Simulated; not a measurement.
# A series in volume scale on MgAu

Results calculated with an electronic-structure code, not measured. Periodic Kohn-Sham DFT of a crystal at fixed atoms, scaled to volume_scale times the given cell; pressure positive in compression, energy less spherical unpolarised free atoms, largest_vzz the field gradient of largest size among the nuclei.

The cell before it is scaled or strained (space group Pm-3m, No. 221):
```
cell vectors (Å)
   3.2735     0.0000     0.0000
   0.0000     3.2735     0.0000
   0.0000     0.0000     3.2735
atoms (fractions of the cell vectors)
Mg  0.50000  0.50000  0.50000
Au  0.00000  0.00000  0.00000
```

Settings of every row: method frozen-core PAW; functional PBE; relativity scalar; k mesh 12x12x12; filling fermi-dirac; smearing width 0.08 eV; wave cutoff 420 eV; paw set soft_2.

Atom start moment: 0 on all atoms.

Limits: no spin-orbit coupling on heavy atoms; the cell comes from a prototype or a list of computed structures and needn't be the stable phase.

```csv
row,volume scale,V (Å³/atom),pressure (GPa)
1,0.96,16.838,6.832
2,0.98,17.188,?
3,1,17.54,2.619
4,1.02,17.89,0.844
5,1.04,18.241,-0.742
```

Question: what pressure should row 2 give?

Worked fit of pressure. Take u = (V_r/V)^(2/3) − 1 with V_r = 17.715 Å³ an atom, which is twice the finite (Eulerian) strain; such expansions in the strain, on which the Birch-Murnaghan equation of state is built, carry the rest volume and the bulk modulus. The shown rows have u = 0.03443, 0.00664, -0.00653, -0.01932. Least squares give pressure = 1.7063 + 134.689 × u + 412.03 × u² GPa; a straight line predicts inner rows, each left out in turn, worse (root mean square 0.18 against 0.00065 GPa). All shown rows lie on it to the printed digit. The pressure vanishes at u = -0.0132, or V = 18.07 Å³ an atom, and there the bulk modulus at fixed shape and fractions is B = −V dP/dV = (2/3)(1 + u) dP/du = 81.5 GPa. The withheld row has u = 0.02034, so the fit gives 1.7063 + 134.689 × (0.02034) + 412.03 × (0.02034)² = 4.616 GPa.

The calculation gave 4.606 GPa. The fit lies 0.010 GPa (0.13 % of the column's range) above it; its largest miss of a shown row is 0.000 GPa.

Time and hardware: 5 timed runs behind this (inputs of 2 atoms) took 4.1 to 13 s of wall time each (median 5.1 s), on one thread of Arm Neoverse V1. Launch command: `dft run input.yaml --threads 1 --pin off --max-ram 2048MiB --backend cpu --events-out ev --progress --plain --runs-dir out`. The hosts were shared, so the times are rough. The program was a development build.
